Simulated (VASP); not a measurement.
CeB2Rh3:

```
Ce Rh B
1.0
     5.49900    0.00000    0.00000
    -2.74950    4.76227    0.00000
     0.00000    0.00000    3.08500
Ce Rh B
1 3 2
Cartesian
  0.0000 0.0000 0.0000
  -1.3747 2.3811 1.5425
  1.3747 2.3811 1.5425
  2.7495 0.0000 1.5425
  2.7495 1.5874 0.0000
  0.0000 3.1748 0.0000
```

Base run:

| Quantity | Value |
| --- | --- |
| Program | VASP 6.6.1 |
| Functional | PBE |
| Potentials or basis | VASP PAW PBE potentials, release 64 (Ce, Rh_pv, B_s) |
| Cutoff | 400 eV |
| k mesh | 6 × 6 × 9 |
| Occupations | fermi-dirac, width 0.05 eV |
| Spin | collinear spin, ferromagnetic start |
| Starting moments | [1.0, 0.6, 0.6, 0.6, 0.0, 0.0] μB |

Its results: net moment 0.00 μB per cell.

Task: The run is repeated on the same cell with these changes: potentials or basis from VASP PAW PBE potentials, release 64 (Ce, Rh_pv, B_s) to VASP PAW PBE potentials, release 54 (Ce, Rh_pv, B); cutoff from 400 eV to 520 eV; further incar settings from ALGO = Normal; EDIFF = 1e-06; NBANDS = 44 to ALGO = Normal; EDIFF = 1e-06. What comes out?

Result: Net moment 0.75 μB per cell.

Caveats: the magnetic or orbital state may not be the lowest.

Time and hardware: of two timed runs behind this (PBE band structure; inputs of 6 atoms), the shorter took 5.8 min of wall time and the longer 13 min, on one MPI rank of Intel Xeon Platinum 8488C (Sapphire Rapids). Launch command: `mpirun -np 1 vasp_std > vasp.out`. The hosts were shared with other jobs, which can slow a run.
